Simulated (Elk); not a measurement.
Wanted: the native input for an Elk 11.2.3 (patched build) run.

| Quantity | Value |
| --- | --- |
| Task | band structure |
| Functional | TB-mBJ |
| Potentials or basis | APW+lo |
| rgkmax | 8 |
| k mesh | 8 × 8 × 8 |
| Occupations | fermi-dirac, width 0.05 eV |
| Spin | no spin polarisation |
| Band path | G-X-W-K-G-L-U-W-L-K |
| tasks | [0, 21] |
| Muffin-tin radii | In 2.6, Te 2.6 bohr |
| gmaxvr | 14 |
| lmaxapw | 9 |
| lmaxo | 8 |
| nrmtscf | 1.5 |
| nempty | 8 |
| epsengy | 1e-05 |
| maxscl | 120 |
| mixtype | 1 |
| beta0 | 0.15 |
| metagga | yes |

Crystal: InTe.

```
Te In
1.0
     0.00000    3.08000    3.08000
     3.08000    0.00000    3.08000
     3.08000    3.08000    0.00000
Te In
1 1
Direct
  0.50000 0.50000 0.50000
  0.00000 0.00000 0.00000
```

These files were run (other wordings do the same):

elk.in

```
tasks
  0
  21

xctype
  100 208 12

rgkmax
  8.0

gmaxvr
  14.0

lmaxapw
  9

lmaxo
  8

nrmtscf
  1.5

nempty
  8

epsengy
  1e-05

maxscl
  120

stype
  3

swidth
  0.001837466

mixtype
  1

beta0
  0.15

metagga
  .true.

plot1d
  10 80
  0.0 0.0 0.0
  0.5 0.0 0.5
  0.5 0.25 0.75
  0.375 0.375 0.75
  0.0 0.0 0.0
  0.5 0.5 0.5
  0.625 0.25 0.625
  0.5 0.25 0.75
  0.5 0.5 0.5
  0.375 0.375 0.75

sppath
  './'

avec
  0.00000000000 5.82035646385 5.82035646385
  5.82035646385 0.00000000000 5.82035646385
  5.82035646385 5.82035646385 0.00000000000

atoms
  2
  'Te.in'
  1
  0.5000000000 0.5000000000 0.5000000000   0.000 0.000 0.000
  'In.in'
  1
  0.0000000000 0.0000000000 0.0000000000   0.000 0.000 0.000

ngridk
  8 8 8
```

Te.in

```
 'Te'                                       : spsymb
 'tellurium'                                : spname
  -52.0000                                  : spzn
   232600.5708                              : spmass
  0.277350E-06    2.6000    40.9670    600    : rminsp, rmt, rmaxsp, nrmt
  17                                        : nstsp
   1   0   1   2.00000  T                   : nsp, lsp, ksp, occsp, spcore
   2   0   1   2.00000  T
   2   1   1   2.00000  T
   2   1   2   4.00000  T
   3   0   1   2.00000  T
   3   1   1   2.00000  T
   3   1   2   4.00000  T
   3   2   2   4.00000  T
   3   2   3   6.00000  T
   4   0   1   2.00000  T
   4   1   1   2.00000  T
   4   1   2   4.00000  T
   4   2   2   4.00000  F
   4   2   3   6.00000  F
   5   0   1   2.00000  F
   5   1   1   2.00000  F
   5   1   2   2.00000  F
   1                                        : apword
    0.1500   0  F                           : apwe0, apwdm, apwve
   0                                        : nlx
   5                                        : nlorb
   0   2                                    : lorbl, lorbord
    0.1500   0  F                           : lorbe0, lorbdm, lorbve
    0.1500   1  F
   1   2                                    : lorbl, lorbord
    0.1500   0  F                           : lorbe0, lorbdm, lorbve
    0.1500   1  F
   2   2                                    : lorbl, lorbord
    0.1500   0  F                           : lorbe0, lorbdm, lorbve
    0.1500   1  F
   2   2                                    : lorbl, lorbord
    0.1500   0  F                           : lorbe0, lorbdm, lorbve
   -1.5022   0  T
   0   2                                    : lorbl, lorbord
    0.1500   0  F                           : lorbe0, lorbdm, lorbve
   -0.5594   0  T
```

In.in

```
 'In'                                       : spsymb
 'indium'                                   : spname
  -49.0000                                  : spzn
   209300.4102                              : spmass
  0.285714E-06    2.6000    54.7600    600    : rminsp, rmt, rmaxsp, nrmt
  16                                        : nstsp
   1   0   1   2.00000  T                   : nsp, lsp, ksp, occsp, spcore
   2   0   1   2.00000  T
   2   1   1   2.00000  T
   2   1   2   4.00000  T
   3   0   1   2.00000  T
   3   1   1   2.00000  T
   3   1   2   4.00000  T
   3   2   2   4.00000  T
   3   2   3   6.00000  T
   4   0   1   2.00000  T
   4   1   1   2.00000  F
   4   1   2   4.00000  F
   4   2   2   4.00000  F
   4   2   3   6.00000  F
   5   0   1   2.00000  F
   5   1   1   1.00000  F
   1                                        : apword
    0.1500   0  F                           : apwe0, apwdm, apwve
   0                                        : nlx
   5                                        : nlorb
   0   2                                    : lorbl, lorbord
    0.1500   0  F                           : lorbe0, lorbdm, lorbve
    0.1500   1  F
   1   2                                    : lorbl, lorbord
    0.1500   0  F                           : lorbe0, lorbdm, lorbve
    0.1500   1  F
   2   2                                    : lorbl, lorbord
    0.1500   0  F                           : lorbe0, lorbdm, lorbve
    0.1500   1  F
   1   2                                    : lorbl, lorbord
    0.1500   0  F                           : lorbe0, lorbdm, lorbve
   -2.7840   0  T
   2   2                                    : lorbl, lorbord
    0.1500   0  F                           : lorbe0, lorbdm, lorbve
   -0.6687   0  T
```

Potentials or basis: APW+lo.

Run with:

```bash
$ OMP_NUM_THREADS=4 elk
```

It gave:

| Quantity | Value |
| --- | --- |
| Band gap along the path | none (metal or under the smearing width) |
| Density of states at the Fermi level | 1.78 states/eV per cell |

Caveat: this is a model potential without an energy functional, so only levels have meaning; spin-orbit coupling is left out, which moves the levels of the heavy elements; some core charge leaks from the spheres.

Wall time 44 s on 4 threads of Intel(R) Xeon(R) 6975P-C (Granite Rapids), with other jobs on the host, peak memory 0.32 GiB.
